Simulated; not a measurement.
# CuO (P1): a series of runs, part 2 of 2

The steps go on from the part before.

### 7 Single point, RPBE, 9.48 Å³/atom

Contents of input.yaml:

```yaml
crystal:
  lattice:
    - [0.0, 2.11656, 2.11656]
    - [2.11656, 0.0, 2.11656]
    - [2.11656, 2.11656, 0.0]
  atoms:
    - { symbol: Cu, position: [0.02949772, 0.02810087, 0.90802599] }
    - { symbol: O, position: [0.47050228, 0.47189913, 0.59197401] }
hamiltonian:
  xc: rpbe
  pseudopotentials: { kind: paw }
kpoints:
  mp_grid: { grid: [11, 11, 11] }
scf:
  occupations: { method: fermi_dirac, width: 0.05 }
output:
  forces: true
  stress: true
  eigenvalues: true
  write_density: true
  write_potential: true
  elf: true
  volumetric_format: npy
```

Command:

```
$ dft run input.yaml --threads 2 --pin off --max-ram 5632MiB --backend cpu --events-out ev --progress --plain --runs-dir out
```

It took 14 s on 2 threads of Arm Neoverse V1, shared host; peak memory 0.52 GiB.

It converged, with:

| Item | Value |
| --- | --- |
| Free energy | -7197.3988 eV |
| Pressure | 24.4 GPa |
| Largest force | 1.035 eV/Å |
| Band gap on the k mesh | none (metal or under the smearing width) |

Caveat: the pressure holds a Pulay correction of +0.7 GPa for the finite cutoff; an odd number of electrons without spin polarisation forces a metal; a magnetic or distorted state may lie lower; the run has no spin polarisation; semilocal functionals often make such compounds metallic where correlation or magnetic order opens a gap, which also shifts bond lengths; the PAW data sets come from PBE, with cores solved anew for the run's functional, which leaves a small shift of forces and pressure.

### 8 Single point, RPBE, 9.67 Å³/atom (volume scaled by 1.02)

Edit input.yaml of step 7 so:

```diff
@@ -2,5 +2,5 @@
   lattice:
-    - [0.0, 2.11656, 2.11656]
-    - [2.11656, 0.0, 2.11656]
-    - [2.11656, 2.11656, 0.0]
+    - [0.0, 2.1305773621, 2.1305773621]
+    - [2.1305773621, 0.0, 2.1305773621]
+    - [2.1305773621, 2.1305773621, 0.0]
   atoms:
@@ -19,5 +19 @@
   eigenvalues: true
-  write_density: true
-  write_potential: true
-  elf: true
-  volumetric_format: npy
```

Command:

```
$ dft run input.yaml --threads 2 --pin off --max-ram 5632MiB --backend cpu --events-out ev --progress --plain --runs-dir out
```

Wall time 10 s (2 threads of Arm Neoverse V1, shared host); peak memory 0.52 GiB.

The run converged. Its results:

* Free energy: -7197.4512 eV
* Pressure: 19.8 GPa
* Largest force: 0.893 eV/Å
* Band gap on the k mesh: none (metal or under the smearing width)

Caveat: the pressure holds a Pulay correction of +0.7 GPa for the finite cutoff; an odd number of electrons without spin polarisation forces a metal; a magnetic or distorted state may lie lower; the run has no spin polarisation; semilocal functionals often make such compounds metallic where correlation or magnetic order opens a gap, which also shifts bond lengths; the PAW data sets come from PBE, with cores solved anew for the run's functional, which leaves a small shift of forces and pressure.

### 9 Single point, RPBE, 9.86 Å³/atom (volume scaled by 1.04)

Edit input.yaml of step 8 so:

```diff
@@ -2,5 +2,5 @@
   lattice:
-    - [0.0, 2.1305773621, 2.1305773621]
-    - [2.1305773621, 0.0, 2.1305773621]
-    - [2.1305773621, 2.1305773621, 0.0]
+    - [0.0, 2.1444126677, 2.1444126677]
+    - [2.1444126677, 0.0, 2.1444126677]
+    - [2.1444126677, 2.1444126677, 0.0]
   atoms:
@@ -19 +19,5 @@
   eigenvalues: true
+  write_density: true
+  write_potential: true
+  elf: true
+  volumetric_format: npy
```

Potentials or basis: built-in PAW.

Command:

```
$ dft run input.yaml --threads 2 --pin off --max-ram 5632MiB --backend cpu --events-out ev --progress --plain --runs-dir out
```

Run time: 14 s. Hardware: 2 threads of Arm Neoverse V1, shared host; peak memory 0.53 GiB.

It converged, with:

```yaml
Free_energy: -7197.4932 eV
Pressure: 15.7 GPa
Largest_force: 0.760 eV/Å
Band_gap_on_the_k_mesh: none (metal or under the smearing width)
```

Caveat: the pressure holds a Pulay correction of +0.7 GPa for the finite cutoff; an odd number of electrons without spin polarisation forces a metal; a magnetic or distorted state may lie lower; the run has no spin polarisation; semilocal functionals often make such compounds metallic where correlation or magnetic order opens a gap, which also shifts bond lengths; the PAW data sets come from PBE, with cores solved anew for the run's functional, which leaves a small shift of forces and pressure.

### 10 Single point, RPBE, 10.05 Å³/atom (volume scaled by 1.06)

Contents of input.yaml:

```yaml
crystal:
  lattice:
    - [0.0, 2.1580717154, 2.1580717154]
    - [2.1580717154, 0.0, 2.1580717154]
    - [2.1580717154, 2.1580717154, 0.0]
  atoms:
    - { symbol: Cu, position: [0.02949772, 0.02810087, 0.90802599] }
    - { symbol: O, position: [0.47050228, 0.47189913, 0.59197401] }
hamiltonian:
  xc: rpbe
  pseudopotentials: { kind: paw }
kpoints:
  mp_grid: { grid: [11, 11, 11] }
scf:
  occupations: { method: fermi_dirac, width: 0.05 }
output:
  forces: true
  stress: true
  eigenvalues: true
```

Command:

```
$ dft run input.yaml --threads 2 --pin off --max-ram 5632MiB --backend cpu --events-out ev --progress --plain --runs-dir out
```

Wall time 10 s (2 threads of Arm Neoverse V1, shared host); peak memory 0.53 GiB.

The run converged. Its results:

```
Free energy            : -7197.5258 eV
Pressure               : 12.0 GPa
Largest force          : 0.637 eV/Å
Band gap on the k mesh : none (metal or under the smearing width)
```

Caveat: the pressure holds a Pulay correction of +0.7 GPa for the finite cutoff; an odd number of electrons without spin polarisation forces a metal; a magnetic or distorted state may lie lower; the run has no spin polarisation; semilocal functionals often make such compounds metallic where correlation or magnetic order opens a gap, which also shifts bond lengths; the PAW data sets come from PBE, with cores solved anew for the run's functional, which leaves a small shift of forces and pressure.

### 11 Equation of state, RPBE

No new run: the results of the series are fitted here.

What came out:

```yaml
Equilibrium_volume: "10.82 Å³/atom (rough: see the caveat)"
Bulk_modulus_at_fixed_shape_and_positions: 136 GPa (rough)
```

Energy against volume, from the lowest point:
| volume (Å³/atom) | energy (meV/atom) |
| --- | --- |
| 8.913 | 178.82 |
| 9.103 | 133.57 |
| 9.292 | 95.35 |
| 9.482 | 63.53 |
| 9.671 | 37.30 |
| 9.861 | 16.33 |
| 10.051 | 0.00 |

Caveat: the potentials were made for another functional, which shifts forces and pressure; the minimum lies near or beyond the end of the volumes run; the cell was scaled at fixed shape and fractional positions, which overstates the stiffness of a crystal with free parameters, most of all of layers and chains; the run has no spin polarisation.

### 12 Band structure, PBE

Contents of input.yaml:

```yaml
crystal:
  lattice:
    - [0.0, 2.11656, 2.11656]
    - [2.11656, 0.0, 2.11656]
    - [2.11656, 2.11656, 0.0]
  atoms:
    - { symbol: Cu, position: [0.02949772, 0.02810087, 0.90802599] }
    - { symbol: O, position: [0.47050228, 0.47189913, 0.59197401] }
hamiltonian:
  xc: pbe
  pseudopotentials: { kind: nc }
kpoints:
  mp_grid: { grid: [11, 11, 11] }
  band_path:
    path:
      - [[0.0, 0.0, 0.0], [0.5, 0.0, 0.5], [0.5, 0.25, 0.75], [0.375, 0.375, 0.75], [0.0, 0.0, 0.0], [0.5, 0.5, 0.5], [0.625, 0.25, 0.625], [0.5, 0.25, 0.75], [0.5, 0.5, 0.5], [0.375, 0.375, 0.75]]
      - [[0.625, 0.25, 0.625], [0.5, 0.0, 0.5]]
    npoints: 14
scf:
  occupations: { method: fermi_dirac, width: 0.05 }
  n_extra_bands: 6
output:
  forces: true
  stress: true
  eigenvalues: true
  fatbands: false
```

Potentials or basis: NC.

Command:

```
$ dft run input.yaml --threads 2 --pin off --max-ram 5632MiB --backend cpu --events-out ev --progress --plain --runs-dir out
```

The program printed:

```text
Warning: RAYON_NUM_THREADS=2 ignored (pool sized by the plan → 2); use --threads N
scf.n_extra_bands = 6 over 13 filled bands (N_el = 25.0): the run solves 19 bands
Engine: dft, aarch64-unknown-linux-gnu
Pseudopotentials: kind: nc
Pseudopotential: Cu, nc, valence charge 19, recommended cutoff 1251.723767 eV (normal), Cu.nc.paw
Pseudopotential: O, nc, valence charge 6, recommended cutoff 1240 eV (normal), O.nc.paw
Functional definition: PBE
  parameter kappa = 0.804
  parameter beta = 0.06672455060314922
  exchange = pbe_x(kappa = kappa, mu = beta*pi^2/3)
  correlation = pbe_c(beta = beta)
Crystal: 2 atoms, lattice volume = 18.964 Å³
Basis set: ecut = 1251.723767 eV, 1917 PW (Γ), exchange–correlation on 72×72×72 points (8 copies of the dense FFT grid, shifted against one another)
Bands: 19, of which v1, the nominal top of the filled ones, is band 13 counted from 1 (12 counted from 0)
Symmetry: 1 space group operations
Space group: P1 (ITA 1), of the structure as read, at distance tolerance 2.7e-5 Å
k-points: 666 of 1331 (time reversal used)
Non-local potential: Cu, projectors of the file, l = 0: 2, l = 1: 2, l = 2: 2, l = 3: 1
Non-local potential: O, projectors of the file, l = 0: 2, l = 1: 2, l = 2: 1
Initial density: superposition of atomic densities (chi_scale 0.1, normalization cell, long waves kept (reshape's long-wave potential 0.00 eV rms))
Initial wavefunctions: pseudopotential atomic-orbital guess
Functional: x = pbe(κ = 0.804, μ = 0.2195149727645171), c = pbe(β = 0.06672455060314922)
SCF iter   1: F=—  HF=-5625.888303 eV  |F-HF|=—  |Δ(HF+E_count)|=         —  Δρ=8.72e-2  dr2=3.24e-1  ethr=3.10e-3  ⟨swp⟩=5.1  Hψ=55867  notcnv=0
preconditioner: auto → none  [metal: Δε(μ)=0.003 eV  Ē_g=18.791 eV  σ=0.050 eV  W_gap=0.01  n_scr=8 (ndim 8)  ℏωp=35.2 eV  f_vac=0.000  D(μ)=2.47/eV (n_scr^D=26)  sad-step TF]
SCF iter   2: F=—  HF=-5625.819666 eV  |F-HF|=—  |Δ(HF+E_count)|=   6.86e-2  Δρ=3.76e-2  dr2=7.40e-2  ethr=1.30e-3  ⟨swp⟩=3.0  Hψ=28446  notcnv=0  defer=1006
SCF iter   3: F=—  HF=-5625.820905 eV  |F-HF|=—  |Δ(HF+E_count)|=   1.24e-3  Δρ=2.68e-2  dr2=7.45e-2  ethr=2.96e-4  ⟨swp⟩=3.6  Hψ=21122  notcnv=0  defer=1006
SCF iter   4: F=—  HF=-5625.807870 eV  |F-HF|=—  |Δ(HF+E_count)|=   1.30e-2  Δρ=4.36e-3  dr2=1.31e-3  ethr=2.96e-4  ⟨swp⟩=2.0  Hψ=21057  notcnv=0  defer=1007
SCF iter   5: F=—  HF=-5625.808011 eV  |F-HF|=—  |Δ(HF+E_count)|=   1.41e-4  Δρ=1.57e-3  dr2=1.04e-4  ethr=5.23e-6  ⟨swp⟩=2.9  Hψ=16975  notcnv=0  defer=1007
SCF iter   6: F=—  HF=-5625.808062 eV  |F-HF|=—  |Δ(HF+E_count)|=   5.17e-5  Δρ=1.82e-4  dr2=1.73e-6  ethr=4.16e-7  ⟨swp⟩=2.8  Hψ=20655  notcnv=0  defer=1007
SCF iter   7: F=—  HF=-5625.808062 eV  |F-HF|=—  |Δ(HF+E_count)|=   8.29e-8  Δρ=3.71e-5  dr2=6.24e-8  ethr=4.00e-10  ⟨swp⟩=8.1  Hψ=64183  notcnv=0
SCF iter   8: F=-5625.808062 eV  HF=-5625.808062 eV  |F-HF|=2.95e-10  |Δ(HF+E_count)|=   9.68e-9  Δρ=8.43e-6  dr2=3.41e-9  ethr=2.50e-10  ⟨swp⟩=2.9  Hψ=42219  notcnv=0
SCF 1 converged in 8 iterations: F = -5625.808062 eV  dr2 = 3.41e-9
NSCF: frozen V_eff on 142 k-points
SCF converged after 8 iterations
Free energy (F): -5625.808062 eV
Harris-Foulkes:  -5625.808062 eV  (|F-HF|=2.95e-10)
Internal energy: -5625.787086 eV  (E = F + TS)
E sigma→0 (E₀):  -5625.797574 eV
Entropy (-TS):   -0.020976 eV (-10.488 meV/atom)
Fermi energy:    13.480656 eV
--- Per-component energies (eV) ---
  E_band       = -388.340208
  E_kinetic    = 2696.105492
  E_local      = -4852.232138  (includes V_loc(G=0)·N_el)
  E_nonlocal   = -997.926896
  E_hartree    = 1776.221823
  E_xc         = -762.845740
  E_vxc        = -786.733075  (∫ρ·V_xc dr)
  E_ewald      = -3485.109627
  E_smearing   = -0.020976  (= −TS)
  E_closure    = 0.000000  (closes the sum)
  Σ components = -5625.808062   (vs F -5625.808062, Δ=0.00e0)
--- Forces (eV/Å), atoms counted from 1 ---
  atom   1  Cu     0.63769372     0.58071501    -0.40956230
  atom   2  O     -0.63769940    -0.58071959     0.40956435
  max |Σ_I F_I| component: 5.68e-6 eV/Å
--- Stress (GPa, compression-positive) ---
       19.931619      -4.306569       3.562405
       -4.306569      19.057577       3.361312
        3.562405       3.361312      16.281930
  P = ⅓ Tr σ = 18.4237 GPa (184.237 kbar)
--- Band table (eV; the first three rows and the last of 666) ---
  k-point 0: bands = ["-98.7308", "-56.1809", "-56.1605", "-56.0200", "-6.2516", "8.8874", "8.9435", "9.6117", "11.0056", "11.0404", "12.9639", "13.2419", "13.2742", "14.9492", "30.3947", "31.5842", "31.7051", "32.3524", "35.4114"]
  k-point 1: bands = ["-98.7307", "-56.1810", "-56.1607", "-56.0212", "-6.1697", "8.7853", "8.8414", "9.3320", "11.0461", "11.0766", "12.5861", "13.3614", "13.3927", "15.6477", "28.8058", "31.3131", "31.4246", "33.2963", "34.7854"]
  k-point 2: bands = ["-98.7305", "-56.1815", "-56.1612", "-56.0245", "-5.9418", "8.5224", "8.5445", "8.6218", "11.1598", "11.1826", "12.2034", "13.6621", "13.6891", "16.9114", "26.5991", "30.3329", "30.4123", "33.6941", "34.7088"]
  k-point 665: bands = ["-98.7295", "-56.1932", "-56.1668", "-56.0239", "-5.0389", "6.0236", "8.2845", "9.2073", "11.3132", "11.4075", "11.9527", "13.1046", "13.6766", "20.3955", "22.5377", "26.9754", "29.3147", "34.2819", "37.1373"]
```

It took 74 s on 2 threads of Arm Neoverse V1, shared host; peak memory 0.95 GiB.

What came out:

- Free energy: -5625.8081 eV
- Pressure: 18.4 GPa
- Largest force: 0.955 eV/Å
- Band gap on the k mesh: none (metal or under the smearing width)

Forces in eV/Å, atoms in the order of the input:
```
Cu   0.638  0.581 -0.410
O   -0.638 -0.581  0.410
```

Levels at the corners of the path, in eV from the Fermi level:
```
point  band 11  band 12  band 13  band 14  band 15  band 16
    Γ    -0.52    -0.24    -0.21     1.47    16.91    18.10
    X    -1.70    -1.31    -1.24     5.31    11.08    11.25
    W    -1.71    -1.57    -0.37     7.34    10.81    10.89
    K    -1.58    -1.02    -0.31     6.96    10.14    10.89
    Γ    -0.52    -0.24    -0.21     1.47    16.91    18.10
    L    -1.51    -0.32     0.47     6.48     9.19    14.72
    U    -1.61    -1.42    -0.20     6.80    10.47    10.96
    W    -1.71    -1.57    -0.37     7.34    10.81    10.89
    L    -1.51    -0.32     0.47     6.48     9.19    14.72
    K    -1.58    -1.02    -0.31     6.96    10.14    10.89
    U    -1.61    -1.42    -0.20     6.80    10.47    10.96
    X    -1.70    -1.31    -1.24     5.31    11.08    11.25
```

Caveat: so large a pressure means that the cell lies far from this level's equilibrium, or that cutoff or potentials fall short; an odd number of electrons without spin polarisation forces a metal; a magnetic or distorted state may lie lower; the run has no spin polarisation; semilocal functionals often make such compounds metallic where correlation or magnetic order opens a gap, which also shifts bond lengths.

### 13 The runs side by side

| task | level | potentials or basis | U | k mesh | cutoff (eV) | atoms under strain | points for each segment of the path | hubbard projectors | double counting | gap on the mesh (eV) | pressure (GPa) | largest force (eV/Å) |
| --- | --- | --- | --- | --- | --- | --- | --- | --- | --- | --- | --- | --- |
| elastic constants | LDA | built-in PAW | - | 9 × 9 × 9 | 420 | relaxed | - | - | - | none | -15.1 | - |
| band structure | PBE+U | built-in PAW | Cu d U = 5.3 eV | 11 × 11 × 11 | 420 | - | 14 | ortho-atomic (the default) | fll (the default) | none | 21.3 | 1.27 |
| equation of state | RPBE | built-in PAW | - | 11 × 11 × 11 | 420 | - | - | - | - | - | - | - |
| band structure | PBE | NC | - | 11 × 11 × 11 | 1252 | - | 14 | - | - | none | 18.4 | 0.95 |

Alike in all rows: no spin polarisation; cell as given; smearing fermi-dirac 0.05 eV.

Caveats: the run has no spin polarisation; an odd number of electrons without spin polarisation forces a metal (some runs); a magnetic or distorted state may lie lower (some runs); so large a pressure means that the cell lies far from this level's equilibrium, or that cutoff or potentials fall short (some runs); semilocal functionals often make such compounds metallic where correlation or magnetic order opens a gap, which also shifts bond lengths (some runs); the cell is more than 3 GPa from zero pressure, which shifts response properties (some runs); elastic constants of metals need much finer meshes, so these are rough (some runs).

Total energies depend on the potentials used, so only differences within one code and one set of settings carry meaning.
